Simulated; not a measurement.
Set up this calculation, as the native input.

* Task: optical spectrum
* Functional: r2SCANh
* Potentials or basis: built-in PAW
* Cutoff: 500 eV (not typed: the program's choice for these potentials)
* k mesh: 4 × 4 × 4
* Occupations: tetrahedron
* Spin: no spin polarisation
* Broadening: 0.1 eV

The system is Sb2Au.

```xyz
3
Lattice="0.0000 3.3280 3.3280 3.3280 0.0000 3.3280 3.3280 3.3280 0.0000" Properties=species:S:1:pos:R:3 pbc="T T T"
Au    0.0000    0.0000    0.0000
Sb    4.9920    4.9920    4.9920
Sb    1.6640    1.6640    1.6640
```

One way to write it, as run:

input.yaml

```yaml
crystal:
  lattice:
    - [0.0, 3.328, 3.328]
    - [3.328, 0.0, 3.328]
    - [3.328, 3.328, 0.0]
  atoms:
    - { symbol: Au, position: [0.0, 0.0, 0.0] }
    - { symbol: Sb, position: [0.75, 0.75, 0.75] }
    - { symbol: Sb, position: [0.25, 0.25, 0.25] }
hamiltonian:
  xc: r2scanh
  pseudopotentials: { kind: paw }
kpoints:
  mp_grid: { grid: [4, 4, 4] }
scf:
  occupations: { method: tetrahedron }
  n_extra_bands: 12
output:
  optics: { e_range: [0, 14], sigma: 0.1 }
  write_density: true
  write_potential: true
  elf: true
  volumetric_format: npy
```

Potentials or basis: built-in PAW.

Run with:

```bash
$ dft run input.yaml --threads 2 --pin off --max-ram 5632MiB --backend cpu --events-out ev --progress --plain --runs-dir out
```

Results of the run:

The band gap on the k mesh is none (metal or under the smearing width).

Caveat: the k mesh is coarse (spacing up to 0.41 Å⁻¹), so the values aren't converged, least of all with exact exchange; this version of the program is known to err on some quantities of such runs, which are left out of the summary and shouldn't be taken from the log.

It took 55 s on 2 threads of Arm Neoverse V1, on a shared host, peak memory 1.5 GiB.
